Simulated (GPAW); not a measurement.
Runs of GPAW 26.7.0 on HgS. The structure is cubic, space group F-43m (No. 216). Conventional cell: a = 5.852 Å, b = 5.852 Å, c = 5.852 Å, α = 90.00°, β = 90.00°, γ = 90.00°. Hg (site symmetry -43m) is surrounded by 4 S at 2.53 Å. S (site symmetry -43m) has 4 Hg at 2.53 Å as nearest neighbours. Measurements of this composition are mostly on another form, of space group No. 152.

```tsv
task	level	potentials or basis	spin	k mesh	cutoff (eV)	eigensolver	maxiter	band path	band points	spin axis theta (degrees)	other keys	mesh quality	gap on the mesh (eV)	pressure (GPa)	V0 of scaled cells (Å³/atom)	B0 (GPa)
band structure	M06-L	GPAW PAW data sets (gpaw-data 1.2.1), pw	SOC, no magnetisation	6 × 6 × 6	600	-	150	GXWKGLUWLK,UX	80	54.7	-	not flagged	(b)	4.4	-	-
equation of state	revPBE+D3(BJ)	the program's PAW data sets (release 1.2.1) made for this functional, pw	off	6 × 6 × 6	600	-	150	-	-	-	-	not flagged	-	-	25.90	56
equation of state	WC	PAW data sets generated in the run's folder for this functional, pw	off	6 × 6 × 6	600	-	150	-	-	-	-	not flagged	-	-	25.69	59
equation of state	OLYP+D3(BJ)	PAW data sets generated in the run's folder for this functional, pw	off	6 × 6 × 6	600	davidson	150	-	-	-	-	not flagged	-	-	25.01	58
equation of state	PBE+D3	GPAW PAW data sets (gpaw-data 1.2.1), pw	off	6 × 6 × 6	600	-	150	-	-	-	-	not flagged	-	-	25.93	57
single point	B3LYP	GPAW PAW data sets (gpaw-data 1.2.1), pw	off	4 × 4 × 4	450	-	60	-	-	-	-	coarse	(a)	-	-	-
single point	PBE	GPAW PAW data sets (gpaw-data 1.2.1), pw	off	6 × 6 × 6	600	-	80	-	-	-	several, not listed	not flagged	none	4.8	-	-
```

Alike in all rows: cell as given; smearing fermi-dirac 0.05 eV.

Estimate the missing entries.

(a) 0.80; (b) 0.03.

Caveats: some runs use coarse meshes; the PAW data sets were made with another functional, which shifts forces and pressure a little (some runs); spin-orbit coupling was added after a scalar SCF, so levels and gaps hold it while energy, forces, pressure and moments don't (some runs); this program's spin-orbit splittings come out too wide for heavy elements (some runs); exact exchange converges slowly with the k mesh, and this mesh is small (some runs); spin-orbit coupling is left out, which moves the levels of the heavy elements (some runs).

A k mesh can miss the band edges, and rows without SOC leave out spin-orbit coupling on Hg.

A gap of «none» marks a metal or a gap under the smearing width.

Wall time of the runs with 2 atoms in the input: PBE single point, 4.9 s; PBE+D3 equation of state, 28 s; revPBE+D3(BJ) equation of state, 38 s; WC equation of state, 91 s; OLYP+D3(BJ) equation of state, 98 s; M06-L band structure, 2.8 min; B3LYP single point, 34 min. They ran on one thread of various AMD EPYC and Intel Xeon processors. This isn't a like-for-like benchmark. The hosts were shared with other jobs, which can slow a run.
